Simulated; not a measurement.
# AgO (F-43m)

All numbers below come from an electronic-structure code, DFT PBE, scalar-relativistic, plane waves, PAW.

Plane waves to 420 eV, a k mesh through Γ of 14×14×14 on the computed 2-atom cell and Gaussian smearing (0.10 eV); no spin polarisation.

The structure is relaxed at this level of theory with its symmetry kept. Whether it is the stable form of this composition wasn't checked.

```cif
data_structure
_symmetry_space_group_name_H-M 'F-43m'
_symmetry_Int_Tables_number 216
_cell_length_a 5.0459
_cell_length_b 5.0459
_cell_length_c 5.0459
_cell_angle_alpha 90.000
_cell_angle_beta 90.000
_cell_angle_gamma 90.000
_cell_volume 128.47
loop_
_atom_site_label
_atom_site_type_symbol
_atom_site_symmetry_multiplicity
_atom_site_Wyckoff_symbol
_atom_site_fract_x
_atom_site_fract_y
_atom_site_fract_z
_atom_site_occupancy
Ag1 Ag 4 a 0.00000 0.00000 0.00000 1
O1 O 4 c 0.25000 0.25000 0.25000 1
```

* Space group: F-43m (No. 216)
* Volume per atom: 16.06 Å³
* Formation energy from the elements' standard states (uncorrected): +0.221 eV/atom
* Kohn–Sham band gap: none (metal)
* Density of states at the Fermi level: 2.67 states/eV per cell
* Löwdin character within 0.5 eV of the Fermi level: O 2p 55 %, Ag 4d 42 %
* Bulk modulus: 90 GPa
* Its pressure derivative: 5.1
* Bader charges (e): Ag (1 in the cell) 0.85, O (1 in the cell) -0.85

Spin polarisation was left out, and a magnetic state may lie lower.

Run times: 11 of the runs behind this took 4.1 to 39 s of wall time each (median 5 s), on 1 to 2 threads of Arm Neoverse V1 (where recorded). For example: PBE single point (8 runs), 4.1 to 30 s each on one thread; PBE cell relaxation, 8.4 s on 2 threads. Each time covers all that its run computed. Some hosts were shared, so the times are rough. The program was a development build.
